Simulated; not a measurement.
## AgAu: the effect of functional

Crystal: AgAu.

```
CELL_PARAMETERS angstrom
1.46724 0.84711 4.76197
-1.46724 0.84711 4.76197
0.00000 -1.69422 4.76197
ATOMIC_POSITIONS crystal
Au 0.50000 0.50000 0.50000
Ag 0.00000 0.00000 0.00000
```

The cell comes from a database or a generator and needn't be the stable form of this composition.

The cell isn't the ideal one: volume scaled by 1.02.

Alike in all runs:

```yaml
Program: an electronic-structure code
Task: single point
Potentials_or_basis: all-electron LAPW, scalar-relativistic
Cutoff: 238 eV (chosen from the basis error)
Basis_error_allowed: 0.001 eV/atom
k_mesh: 11 × 11 × 11
Occupations: fermi-dirac, width 0.05 eV
Spin: no spin polarisation
```

Task: One run gave: pressure -11.3 GPa. Which functional did it use?
A. PBEsol
B. r2SCAN
C. LDA

Result: C.

| functional | pressure (GPa) |
| --- | --- |
| LDA | -11.3 |
| PBEsol | -7.0 |
| r2SCAN | -2.6 |

Time and hardware: 3 timed runs behind this (inputs of 2 atoms) needed 1.8 to 2.3 min of wall time each, on one thread of Intel Xeon at 2.5 GHz (Skylake/Cascade Lake). The hosts were shared, so the times are rough. The program was a development build.
